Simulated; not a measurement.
GaN (P6_3mc), random displacements

Theory: DFT r2SCAN, scalar-relativistic, plane waves, PAW. Settings: plane waves to 500 eV, k-mesh 12×12×6 (Γ-centred), Gaussian smearing 0.05 eV. No spin polarisation. Energies are free energies at this smearing, counted from the undisturbed cell; pressure is positive in compression.

The starting cell (as given, not relaxed at this level):

```
Ga N
1.0
     3.18000    0.00000    0.00000
    -1.59000    2.75396    0.00000
     0.00000    0.00000    5.16600
Ga N
2 2
Cartesian
  0.0000 1.8360 0.0000
  1.5900 0.9180 2.5830
  0.0000 1.8360 1.9373
  1.5900 0.9180 4.5203
```

The atoms are displaced (Å, in the unstrained cell):

```
atom ux uy uz
 Ga1  -0.396   0.065   0.226
 Ga2  -0.157  -0.237   0.051
  N3   0.275  -0.086  -0.002
  N4   0.278   0.258  -0.275
```

The cell is not strained.

What are the energy change, the stress and the forces?

ΔE = 936.7 meV/atom; stress (xx, yy, zz, yz, xz, xy; compression positive) (23.54, 15.63, 35.32, 12.98, 22.21, -1.41) GPa; gap on the mesh 0.97 eV.
```
atom Fx (eV/Å) Fy Fz
 Ga1       4.27   2.46   0.75
 Ga2       2.60  -1.75   0.67
  N3      -3.37   2.10  -2.49
  N4      -3.50  -2.81   1.07
```

Cost: 1 run of about 0.73 core-minutes, on Intel Xeon 6975P-C (Granite Rapids) (shared hosts).